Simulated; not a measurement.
**MnAu4 (I4/m): equation of state**

One table from this session's results is given with a row withheld; the runs are named, their logs left out.

Program: an electronic-structure code. Level of theory: DFT PBE, scalar-relativistic, plane waves, PAW. These are calculated values, not measurements.

These runs use a low cutoff (300 eV) and a coarse mesh on purpose, to show what cheap settings give: their numbers aren't properties of the material.

### The structure to begin with

The structure is tetragonal, space group I4/m (No. 87). Conventional cell: a = 6.567 Å, b = 6.567 Å, c = 4.004 Å, α = 90.00°, β = 90.00°, γ = 90.00°. Mn (site symmetry 4/m) is surrounded by 12 Au at 2.86 to 2.95 Å. Around Au (site symmetry m) lie 3 Mn at 2.86 to 2.95 Å and 9 Au at 2.86 to 3.00 Å.

As a file:

```xyz
5
Lattice="-3.2835 3.2835 2.0018 3.2835 -3.2835 2.0018 3.2835 3.2835 -2.0018" Properties=species:S:1:pos:R:3 pbc="T T T"
Mn    0.0000    0.0000    0.0000
Au    1.9343    0.6608    2.0018
Au   -0.6608    1.9343    2.0018
Au    3.9443    1.3492    0.0000
Au    1.3492    2.6227    0.0000
```

This cell comes from an earlier session at PBE: 17.266 Å³/atom at 0.00 GPa, on a 6×6×6 mesh.

Volume factors to run: 0.980, 1.020, 0.960, 1.040.

Set-up of the first run:

input.yaml

```yaml
crystal:
  lattice:
    - [-3.2614439895, 3.2614439895, 1.9883918205]
    - [3.2614439895, -3.2614439895, 1.9883918205]
    - [3.2614439895, 3.2614439895, -1.9883918205]
  atoms:
    - { symbol: Mn, position: [0.0, 0.0, 0.0], spin: 4.42 }
    - { symbol: Au, position: [0.6006234757, 0.7945516194, 0.3951750951] }
    - { symbol: Au, position: [0.7945516194, 0.3993765243, 0.1939281437] }
    - { symbol: Au, position: [0.2054483806, 0.6006234757, 0.8060718563] }
    - { symbol: Au, position: [0.3993765243, 0.2054483806, 0.6048249049] }
basis:
  ecutwfc: 300
  ecutrho_ratio: 4
kpoints:
  mp_grid: { grid: [6, 6, 6] }
hamiltonian:
  xc: pbe
scf:
  occupations: { method: gaussian, width: 0.05 }
output:
  forces: true
  stress: true
  eigenvalues: true
  populations: true
magnetization:
  spin_polarized: true
relax:
  f_tol: 0.01
  max_steps: 40
  cell: { stress_tol: 0.1, fix: [volume] }
```

Started as:

```sh
$ dft run input.yaml --threads 1 --pin off --max-ram 2560MiB --backend cpu --events-out ev --progress --plain --runs-dir out
```

Among the steps run: At 0.980 of the relaxed volume; Volume × 1.020; At 0.960 of the relaxed volume; Scaling the volume by 1.040.

One table of the session follows, with a row left open; its other results are not shown here.

It belongs to the step «Energy and pressure against volume». 

```
volume (Å³/atom)  energy (meV/atom)  pressure (GPa)  moment of atom 1 (μB)
          16.575              11.45            6.10                   3.94
          16.920                  ?               ?                      ?
          17.266               0.00            0.00                   4.02
          17.611               3.30           -2.56                   4.06
          17.956              11.44           -4.64                   4.11
```

**Question.** Estimate the row for volume (Å³/atom) = 16.920.

Worked estimate for «energy (meV/atom)». A straight line through the neighbours (16.575, 11.45) and (17.266, 0.00) gives 11.45 + (0.00 − 11.45) × (16.920 − 16.575) / (17.266 − 16.575) = 5.73; a parabola fitted to 3 rows on both sides gives 2.72.

**Answer.** energy (meV/atom): 3.37; pressure (GPa): 2.90; moment of atom 1 (μB): 3.98. In «energy (meV/atom)» the line misses by +2.36 and the parabola by -0.65.

To keep in mind: Warnings in the runs' records: cutoff below recommended, stability check not made.

Cost: 5 of the runs behind this (inputs of 5 atoms) took 34 s to 2.5 min of wall time each (median 65 s), on one thread of Arm Neoverse V1. The hosts were shared, so the times are rough. The program was a development build.
